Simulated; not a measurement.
The following input was run with an electronic-structure code.

```yaml
crystal:
  lattice:
    - [3.8149446295, 0.0, 0.0]
    - [-1.9074723148, 3.3038389632, 0.0]
    - [0.0, 0.0, 6.415535188]
  atoms:
    - { symbol: Hf, position: [0.0, 0.0, 0.0] }
    - { symbol: Te, position: [0.3333333333, 0.6666666667, 0.2774830467] }
    - { symbol: Te, position: [0.6666666667, 0.3333333333, 0.7225169533] }
basis:
  ecutwfc: 420
kpoints:
  mp_grid: { grid: [12, 12, 6] }
hamiltonian:
  xc: pbe
  dispersion: d3bj
scf:
  occupations: { method: gaussian, width: 0.1 }
output:
  forces: true
  stress: true
  eigenvalues: true
relax:
  adjacent_minimum: "off"
  f_tol: 0.01
  max_steps: 30
  cell: { stress_tol: 0.1, fix: [volume] }
```

Run as
```bash
dft run input.yaml --threads 1 --pin off --max-ram 2560MiB --backend cpu --events-out ev --progress --plain --runs-dir out
```

Computed with DFT PBE+D3(BJ), scalar-relativistic, plane waves, PAW.

Abridged output (final results; tables in files aren't shown):

```
SCF 4 converged in 4 iterations: F = -29685.016983 eV  dr2 = 9.30e-11
SCF converged after 4 iterations
Free energy (F): -29685.016983 eV
Harris-Foulkes:  -29685.016983 eV  (|F-HF|=7.28e-11)
Internal energy: -29685.013474 eV  (E = F + TS)
E sigma→0 (E₀):  -29685.015228 eV
Entropy (-TS):   -0.003509 eV (-1.170 meV/atom)
Fermi energy:    13.176675 eV
--- Per-component energies (eV) ---
  E_band       = -532.660954
  E_kinetic    = 786.111079
  E_local      = -8987.511156  (includes V_loc(G=0)·N_el)
  E_nonlocal   = -1864.287234
  E_hartree    = 4672.462653
  E_xc         = -549.717345
  E_vxc        = -476.127291  (∫ρ·V_xc dr)
  E_paw        = -16252.045086  (= ΣΔE_a)
  E_vpaw       = 664.229146  (= ΣTr[D̂ρ^β])
  E_aug_tail   = -0.000404  (compensation charges beyond the density's cutoff)
  E_ewald      = -7488.565366
  E_disp       = -1.460616  (pairwise vdW)
  E_smearing   = -0.003509  (= −TS)
--- Forces (eV/Å), atoms counted from 1 ---
  atom   1  Hf     0.00000000     0.00000000     0.00000000
  atom   2  Te     0.00000000     0.00000000    -0.00713581
  atom   3  Te     0.00000000     0.00000000     0.00713581
--- Stress (GPa, compression-positive) ---
        2.422297       0.000000       0.000000
        0.000000       2.422297       0.000000
        0.000000       0.000000       2.435980
  P = ⅓ Tr σ = 2.4269 GPa (24.269 kbar)
--- Band table (eV; the first three rows and the last of 100) ---
  k-point 0: bands = ["-49.3843", "-23.3898", "-23.3898", "-23.3845", "-23.3845", "-23.3729", "-23.3718", "-23.3685", "-23.3685", "-23.3669", "-23.3669", "-18.0412", "-18.0182", "-18.0182", "0.3847", "0.6124", "0.6444", "0.6445", "0.6549", "0.6549", "0.6632", "0.6632", "2.3330", "7.2259", "11.2119", "11.2119", "13.7571", "13.7860", "13.9529", "13.9529", "14.2927", "14.2927", "16.9156", "16.9156", "17.6881"]
  k-point 1: bands = ["-49.3843", "-23.3910", "-23.3910", "-23.3832", "-23.3832", "-23.3728", "-23.3719", "-23.3687", "-23.3687", "-23.3667", "-23.3667", "-18.0413", "-18.0182", "-18.0182", "0.4674", "0.6176", "0.6445", "0.6468", "0.6549", "0.6549", "0.6632", "0.6632", "2.1307", "7.5812", "11.2459", "11.2459", "12.6091", "13.8121", "13.8121", "14.2819", "14.2819", "14.4402", "17.1390", "17.1390", "17.8057"]
  k-point 2: bands = ["-49.3843", "-23.3927", "-23.3927", "-23.3814", "-23.3814", "-23.3727", "-23.3720", "-23.3690", "-23.3690", "-23.3664", "-23.3664", "-18.0413", "-18.0182", "-18.0182", "0.5860", "0.6378", "0.6445", "0.6549", "0.6549", "0.6632", "0.6632", "0.7710", "1.6707", "8.4887", "11.2176", "11.3205", "11.3205", "13.5569", "13.5569", "14.2576", "14.2576", "14.6998", "17.6016", "17.6016", "18.1154"]
  k-point 99: bands = ["-49.3811", "-23.3962", "-23.3891", "-23.3891", "-23.3799", "-23.3666", "-23.3666", "-23.3659", "-23.3648", "-23.3648", "-23.3636", "-18.0936", "-18.0936", "-18.0047", "0.6291", "0.6347", "0.6459", "0.6459", "0.6574", "0.6574", "0.6645", "2.5478", "2.5478", "8.8219", "8.8219", "9.0552", "9.6517", "11.1923", "11.1923", "14.8561", "14.8561", "15.1387", "18.2515", "18.2515", "19.6033"]
--- Relaxed structure (3 steps of the walk, 2 accepted, 1 SCFs on fresh bases) ---
  F+E_penalty+E_count = -29685.01698285 eV   max|allowed force component| = 7.136e-3 eV/Å   (the final SCF, on the basis selected at the relaxed cell)
  cell:  # Å, volume = 80.8612 Å³
    - [3.81589670, 0.0, 0.0]
    - [-1.90794835, 3.30466348, 0.0]
    - [0.0, 0.0, 6.41233420]
  atoms:
    - { symbol: Hf, position: [0.0, 0.0, 0.0] }
    - { symbol: Te, position: [0.33333333, 0.66666666, 0.28169992] }
    - { symbol: Te, position: [0.66666666, 0.33333333, 0.71830007] }
```

The relaxation met its thresholds.

The run took 51 s on 1 thread of Arm Neoverse V2, with other jobs on the host, peak memory 0.51 GiB.

Spin–orbit coupling is left out, which can shift energies with elements as heavy as these.